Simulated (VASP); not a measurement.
# InAs (F-43m) in VASP: further runs

InAs is run at these levels: PBE, PBEsol+D3(BJ), LDA; tasks: single point.

Program: VASP 6.6.1. These are calculated values, not measurements. Logs are shortened: lines on timing, memory, paths and dates and some standing lists are left out, and cuts for length are marked.

**Measured values to compare with.**

A printed reference work, data compilation reports, for a bulk crystal of InAs at 4.2 K: band gap 0.418 eV (direct).

The results are compared with them further down.

## (1) The cell of the first run

The structure is cubic, space group F-43m (No. 216). The conventional cell has a = 6.448 Å, b = 6.448 Å, c = 6.448 Å, α = 90.00°, β = 90.00°, γ = 90.00°. In (site symmetry -43m) has 4 As at 2.79 Å within 3.7 Å. Within 3.7 Å of As (site symmetry -43m) lie 4 In at 2.79 Å.

## (2) Single point, PBE, collinear spin, ferromagnetic start

The input, INCAR:

```
SYSTEM = InAs
  PREC = Accurate
  ENCUT = 520
  EDIFF = 1E-7
  ISMEAR = 0
  SIGMA = 0.01
  LREAL = .FALSE.
  LASPH = .TRUE.
  NELM = 150
  ALGO = Normal
  ISIF = 2
  LWAVE = .FALSE.
  LCHARG = .FALSE.
  ISPIN = 2
  MAGMOM = 0.5 0
  LORBIT = 11
  GGA = PE
  NBANDS = 20
```

The input, KPOINTS:

```
Automatic mesh
0
G
  8 8 8
  0 0 0
```

The input, POSCAR:

```
InAs
1.0
    0.0000000000      3.2239413857      3.2239413857
    3.2239413857      0.0000000000      3.2239413857
    3.2239413857      3.2239413857      0.0000000000
In As
1 1
Direct
    0.0000000000      0.0000000000      0.0000000000
    0.7500000000      0.7500000000      0.7500000000
```

Potentials or basis: VASP PAW PBE potentials, release 64 (In_d, As).

On the command line:

```sh
cat potpaw_PBE.64/In_d/POTCAR potpaw_PBE.64/As/POTCAR > POTCAR
mpirun -np 1 vasp_std > vasp.out
```

OUTCAR:

```text
SYSTEM = InAs
   PREC = Accurate
   ENCUT = 520
   EDIFF = 1E-7
   ISMEAR = 0
   LREAL = .FALSE.
   LASPH = .TRUE.
   NELM = 150
   ISIF = 2
   ISPIN = 2
   LORBIT = 11
   GGA = PE

 ion  position               nearest neighbor table
   1  0.000  0.000  0.000-   2 2.79   2 2.79   2 2.79   2 2.79
   2  0.750  0.750  0.750-   1 2.79   1 2.79   1 2.79   1 2.79

  LATTYP: Found a face centered cubic cell.
 ALAT       =     6.4478827714

  Lattice vectors:

 A1 = (   0.0000000000,   3.2239413857,   3.2239413857)
 A2 = (   3.2239413857,   0.0000000000,   3.2239413857)
 A3 = (   3.2239413857,   3.2239413857,   0.0000000000)

Analysis of symmetry for initial positions (statically):
=====================================================================
 Subroutine PRICEL returns:
 Original cell was already a primitive cell.

 Routine SETGRP: Setting up the symmetry group for a
 face centered cubic supercell.

 Subroutine GETGRP returns: Found 24 space group operations
 (whereof 24 operations were pure point group operations)
 out of a pool of 48 trial point group operations.

The static configuration has the point symmetry T_d .

Analysis of symmetry for dynamics (positions and initial velocities):
=====================================================================
 Subroutine PRICEL returns:
 Original cell was already a primitive cell.

 Routine SETGRP: Setting up the symmetry group for a
 face centered cubic supercell.

 Subroutine GETGRP returns: Found 24 space group operations
 (whereof 24 operations were pure point group operations)
 out of a pool of 48 trial point group operations.

The dynamic configuration has the point symmetry T_d .

Analysis of structural, dynamic, and magnetic symmetry:
=====================================================================
 Subroutine PRICEL returns:
 Original cell was already a primitive cell.

 Routine SETGRP: Setting up the symmetry group for a
 face centered cubic supercell.

 Subroutine GETGRP returns: Found 24 space group operations
 (whereof 24 operations were pure point group operations)
 out of a pool of 48 trial point group operations.

The overall configuration has the point symmetry T_d .

 Subroutine INISYM returns: Found 24 space group operations
 (whereof 24 operations are pure point group operations),
 and found     1 'primitive' translations

----------------------------------------------------------------------------------------

                                     Primitive cell

  volume of cell :      67.0180

  direct lattice vectors                    reciprocal lattice vectors
     0.000000000  3.223941386  3.223941386    -0.155089668  0.155089668  0.155089668
     3.223941386  0.000000000  3.223941386     0.155089668 -0.155089668  0.155089668
     3.223941386  3.223941386  0.000000000     0.155089668  0.155089668 -0.155089668

  length of vectors
     4.559341632  4.559341632  4.559341632     0.268623185  0.268623185  0.268623185

  position of ions in fractional coordinates (direct lattice)
     0.000000000  0.000000000  0.000000000
     0.750000000  0.750000000  0.750000000

  ion indices of the primitive-cell ions
   primitive index   ion index
                 1           1
                 2           2

----------------------------------------------------------------------------------------

 KPOINTS: Automatic mesh

Automatic generation of k-mesh.
 Grid dimensions read from file:
 generate k-points for:    8    8    8

 Generating k-lattice:

  Cartesian coordinates                     Fractional coordinates (reciprocal lattice)
    -0.019386209  0.019386209  0.019386209     0.125000000  0.000000000  0.000000000
     0.019386209 -0.019386209  0.019386209     0.000000000  0.125000000  0.000000000
     0.019386209  0.019386209 -0.019386209     0.000000000  0.000000000  0.125000000

  Length of vectors
     0.033577898  0.033577898  0.033577898

  Shift w.r.t. Gamma in fractional coordinates (k-lattice)
     0.000000000  0.000000000  0.000000000

 Subroutine IBZKPT returns following result:
 ===========================================

 Found     29 irreducible k-points:

 Following reciprocal coordinates:
            Coordinates               Weight
  0.000000  0.000000  0.000000      1.000000
  0.125000  0.000000  0.000000      8.000000
  0.250000  0.000000  0.000000      8.000000
  0.375000  0.000000  0.000000      8.000000
  0.500000  0.000000  0.000000      4.000000
  0.125000  0.125000  0.000000      6.000000
[... 16 lines left out ...]
  0.500000  0.250000  0.125000     48.000000
 -0.375000  0.250000  0.125000     24.000000
 [... further k-points ...]
   k-points           NKPTS =     29   k-points in BZ     NKDIM =     29   number of bands    NBANDS=     20
   number of dos      NEDOS =    301   number of ions     NIONS =      2
   total plane-waves  NPLWV =  46656
   dimension x,y,z NGX =    36 NGY =   36 NGZ =   36
   dimension x,y,z NGXF=    72 NGYF=   72 NGZF=   72
   ions per type =               1   1
   NGX,Y,Z   is equivalent  to a cutoff of  13.13, 13.13, 13.13 a.u.
   NGXF,Y,Z  is equivalent  to a cutoff of  26.25, 26.25, 26.25 a.u.
 SYSTEM =  InAs
   PREC   = accura    normal or accurate (medium, high low for compatibility)
   ISTART =      0    job   : 0-new  1-cont  2-samecut
   ICHARG =      2    charge: 1-file 2-atom 10-const
   ISPIN  =      2    spin polarized calculation?
   LNONCOLLINEAR =      F non collinear calculations
   LSORBIT =      F    spin-orbit coupling
   LASPH  =      T    aspherical Exc in radial PAW
   ENCUT  =  520.0 eV  38.22 Ry    6.18 a.u.   8.48  8.48  8.48*2*pi/ulx,y,z
   NELM   =    150;   NELMIN=  2; NELMDL= -5     # of ELM steps
   EDIFF  = 0.1E-06   stopping-criterion for ELM
   LREAL  =      F    real-space projection
   EDIFFG = 0.1E-05   stopping-criterion for IOM
   NSW    =      0    number of steps for IOM
   IBRION =     -1    ionic relax: 0-MD 1-quasi-New 2-CG
   NFREE  =      0    steps in history (QN), initial steepest desc. (CG)
   ISIF   =      2    stress and relaxation
   ISYM   =      2    0-nonsym 1-usesym 2-fastsym
   POTIM  = 0.5000    time-step for ionic-motion
   TEBEG  =    0.0;   TEEND  =   0.0 temperature during run
   PSTRESS=    0.0 pullay stress
   NELECT =      18.0000    total number of electrons
   NUPDOWN=      -1.0000    fix difference up-down
   EMIN   =  10.00;   EMAX   =-10.00  energy-range for DOS
   EFERMI =   0.00;   METHOD = LEGACY
   ISMEAR =     0;   SIGMA  =   0.01  broadening in eV -4-tet -1-fermi 0-gaus
   EFERMI_NEDOS =   21; number of points for ismear=-14 and -15
   IALGO  =     38    algorithm
   IMIX   =      4    mixing-type and parameters
     AMIX     =   0.40;   BMIX     =  1.00
     AMIX_MAG =   1.60;   BMIX_MAG =  1.00
  volume/ion in A,a.u.               =      33.51       226.13
  Fermi-wavevector in a.u.,A,eV,Ry     =   1.056254  1.996031 15.179658  1.115673
  Thomas-Fermi vector in A             =   2.191483
   LORBIT       =     11    0 simple, 1 ext, 2 COOP (PROOUT), +10 PAW based schemes
   GGA     = PE    functional components
   LHFCALC =     F    Hartree Fock is set to
   AEXX    =    0.0000 exact exchange contribution
   IVDW    =     0    specifies the selected vdW correction
   LEPSILON=     F    determine dielectric tensor
   LRPA    =     F    only Hartree local field effects (RPA)
 spin polarized calculation
 Gauss-broadening in eV      SIGMA  =   0.01
  energy-cutoff  :      520.00
  volume of cell :       67.02
 maximum number of plane-waves:      1832
 NGX is ok and might be reduce to    36
   NGX = 17   NGY = 17   NGZ = 17

 number of electron      17.9999996 magnetization       0.0000032

 number of electron      17.9999996 magnetization      -0.0000016

 Free energy of the ion-electron system (eV)
  ---------------------------------------------------
  ext. energy  EPLUGINS =         0.00000000
  ---------------------------------------------------
  free energy    TOTEN  =        -7.59644011 eV

  energy without entropy =       -7.59640998  energy(sigma->0) =       -7.59642505

 E-fermi :   2.7686     XC(G=0):  -8.2736

 val. band max:        2.7655705229   @ k =   0.0000   0.0000   0.0000
 cond. band min:       3.3351992730   @ k =   0.5000   0.0000   0.0000
 fundamental gap:      0.5696287500
 Fermi energy:         2.7686150968

 spin component 1

 k-point     1 :       0.0000    0.0000    0.0000
  band No.  band energies     occupation
      1     -11.3555      1.00000
      2     -11.3554      1.00000
      3     -11.3554      1.00000
      4     -11.2916      1.00000
      5     -11.2916      1.00000
      6      -8.0285      1.00000
[... 12 lines left out ...]
     19      12.8533      0.00000
     20      15.0551      0.00000

 k-point     2 :       0.1250    0.0000    0.0000
  band No.  band energies     occupation
      1     -11.3636      1.00000
      2     -11.3526      1.00000
      3     -11.3526      1.00000
      4     -11.2916      1.00000
      5     -11.2916      1.00000
      6      -7.9170      1.00000
[... 12 lines left out ...]
     19      14.0610      0.00000
     20      16.1636      0.00000

 k-point     3 :       0.2500    0.0000    0.0000
  band No.  band energies     occupation
      1     -11.3829      1.00000
      2     -11.3464      1.00000
      3     -11.3464      1.00000
      4     -11.2908      1.00000
      5     -11.2908      1.00000
      6      -7.6166      1.00000
[... 12 lines left out ...]
     19      15.9978      0.00000
     20      17.6873      0.00000

 k-point     4 :       0.3750    0.0000    0.0000
  band No.  band energies     occupation
      1     -11.4016      1.00000
      2     -11.3414      1.00000
      3     -11.3414      1.00000
      4     -11.2887      1.00000
      5     -11.2887      1.00000
      6      -7.2528      1.00000
[... 429 lines left out ...]
 k-point    23 :       0.5000    0.2500    0.1250
  band No.  band energies     occupation
      1     -11.4138      1.00000
      2     -11.3362      1.00000
      3     -11.3310      1.00000
      4     -11.2952      1.00000
      5     -11.2866      1.00000
      6      -7.0536      1.00000
[... 12 lines left out ...]
     19      16.0417      0.00000
     20      17.8749      0.00000

 k-point    24 :      -0.3750    0.2500    0.1250
  band No.  band energies     occupation
      1     -11.4186      1.00000
      2     -11.3357      1.00000
      3     -11.3290      1.00000
      4     -11.2933      1.00000
      5     -11.2875      1.00000
      6      -6.9000      1.00000
[... 12 lines left out ...]
     19      16.5064      0.00000
     20      17.7963      0.00000

 [... further k-points ...]

 spin component 2

 k-point     1 :       0.0000    0.0000    0.0000
  band No.  band energies     occupation
      1     -11.3554      1.00000
      2     -11.3554      1.00000
      3     -11.3554      1.00000
      4     -11.2916      1.00000
      5     -11.2916      1.00000
      6      -8.0285      1.00000
[... 12 lines left out ...]
     19      12.8533      0.00000
     20      15.0551      0.00000

 k-point     2 :       0.1250    0.0000    0.0000
  band No.  band energies     occupation
      1     -11.3636      1.00000
      2     -11.3526      1.00000
      3     -11.3526      1.00000
      4     -11.2916      1.00000
      5     -11.2916      1.00000
      6      -7.9170      1.00000
[... 12 lines left out ...]
     19      14.0610      0.00000
     20      16.1636      0.00000

 k-point     3 :       0.2500    0.0000    0.0000
  band No.  band energies     occupation
      1     -11.3829      1.00000
      2     -11.3464      1.00000
      3     -11.3464      1.00000
      4     -11.2908      1.00000
      5     -11.2908      1.00000
      6      -7.6166      1.00000
[... 12 lines left out ...]
     19      15.9978      0.00000
     20      17.6873      0.00000

 k-point     4 :       0.3750    0.0000    0.0000
  band No.  band energies     occupation
      1     -11.4016      1.00000
      2     -11.3414      1.00000
      3     -11.3414      1.00000
      4     -11.2887      1.00000
      5     -11.2887      1.00000
      6      -7.2528      1.00000
[... 429 lines left out ...]
 k-point    23 :       0.5000    0.2500    0.1250
  band No.  band energies     occupation
      1     -11.4138      1.00000
      2     -11.3362      1.00000
      3     -11.3310      1.00000
      4     -11.2952      1.00000
      5     -11.2866      1.00000
      6      -7.0536      1.00000
[... 12 lines left out ...]
     19      16.0417      0.00000
     20      17.8758      0.00000

 k-point    24 :      -0.3750    0.2500    0.1250
  band No.  band energies     occupation
      1     -11.4186      1.00000
      2     -11.3357      1.00000
      3     -11.3290      1.00000
      4     -11.2933      1.00000
      5     -11.2875      1.00000
      6      -6.9000      1.00000
[... 12 lines left out ...]
     19      16.5064      0.00000
     20      17.7963      0.00000

 [... further k-points ...]
[... 5 lines left out ...]
  --------------------------------------------------------------------------------------
  -------------------------------------------------------------------------------------
  Total       -1.8553638     -1.8553638     -1.8553638     -0.0000000      0.0000000     -0.0000000
  in kB      -44.3555786    -44.3555786    -44.3555786     -0.0000000      0.0000000     -0.0000000
  external PRESSURE =     -44.3555786 kB  Pullay stress =       0.0000000 kB

 VOLUME and BASIS-vectors are now :
 -----------------------------------------------------------------------------
  energy-cutoff  :      520.00
  volume of cell :       67.02
      direct lattice vectors                 reciprocal lattice vectors
     0.000000000  3.223941386  3.223941386    -0.155089668  0.155089668  0.155089668
     3.223941386  0.000000000  3.223941386     0.155089668 -0.155089668  0.155089668
     3.223941386  3.223941386  0.000000000     0.155089668  0.155089668 -0.155089668

 POSITION                                       TOTAL-FORCE (eV/Angst)
 -----------------------------------------------------------------------------------
      0.00000      0.00000      0.00000        -0.000000      0.000000     -0.000000
      4.83591      4.83591      4.83591         0.000000     -0.000000      0.000000
 -----------------------------------------------------------------------------------
    total drift:                                0.000000      0.000000      0.000000

  FREE ENERGIE OF THE ION-ELECTRON SYSTEM (eV)
  ---------------------------------------------------
  free  energy   TOTEN  =        -7.5964401137 eV

  energy  without entropy=       -7.5964099844  energy(sigma->0) =       -7.59642505

 total charge

# of ion       s       p       d       tot
------------------------------------------
    1        0.860   0.569   9.868  11.297
    2        1.239   1.451   0.014   2.704
--------------------------------------------------
tot          2.099   2.020   9.881  14.001

 magnetization (x)

# of ion       s       p       d       tot
------------------------------------------
    1       -0.000  -0.000   0.000  -0.000
    2        0.000  -0.000   0.000  -0.000
--------------------------------------------------
tot         -0.000  -0.000   0.000  -0.000
```

It took 2.8 min on 1 thread of Intel Xeon 6975P-C, shared host; peak memory 0.27 GiB.

Results:

| Quantity | Value |
| --- | --- |
| Free energy | -7.5964 eV |
| Pressure | -4.4 GPa |
| Band gap on the k mesh | zero (filled and empty bands touch) |
| Net moment | 0.00 μB per cell |
| Valence electrons inside the program's atomic spheres | In 11.30; As 2.70 |

Levels at points of the mesh, in eV from the Fermi level:
Spin up:
| k point | band 7 | band 8 | band 9 | band 10 | band 11 | band 12 |
| --- | --- | --- | --- | --- | --- | --- |
| (0.00, 0.00, 0.00) | -1.14 | 0.00 | 0.00 | 0.00 | 3.78 | 3.78 |
| (0.50, 0.00, 0.00) | -4.93 | -0.74 | -0.74 | 0.57 | 4.52 | 4.52 |
| (0.50, 0.50, 0.00) | -5.11 | -1.76 | -1.76 | 1.81 | 1.94 | 7.97 |
Spin down:
| k point | band 7 | band 8 | band 9 | band 10 | band 11 | band 12 |
| --- | --- | --- | --- | --- | --- | --- |
| (0.00, 0.00, 0.00) | -1.14 | 0.00 | 0.00 | 0.00 | 3.78 | 3.78 |
| (0.50, 0.00, 0.00) | -4.93 | -0.74 | -0.74 | 0.57 | 4.52 | 4.52 |
| (0.50, 0.50, 0.00) | -5.11 | -1.76 | -1.76 | 1.81 | 1.94 | 7.97 |

Caveat: spin-orbit coupling is left out, which moves the levels of the heavy elements.

(Continued in part 2 of 2.)
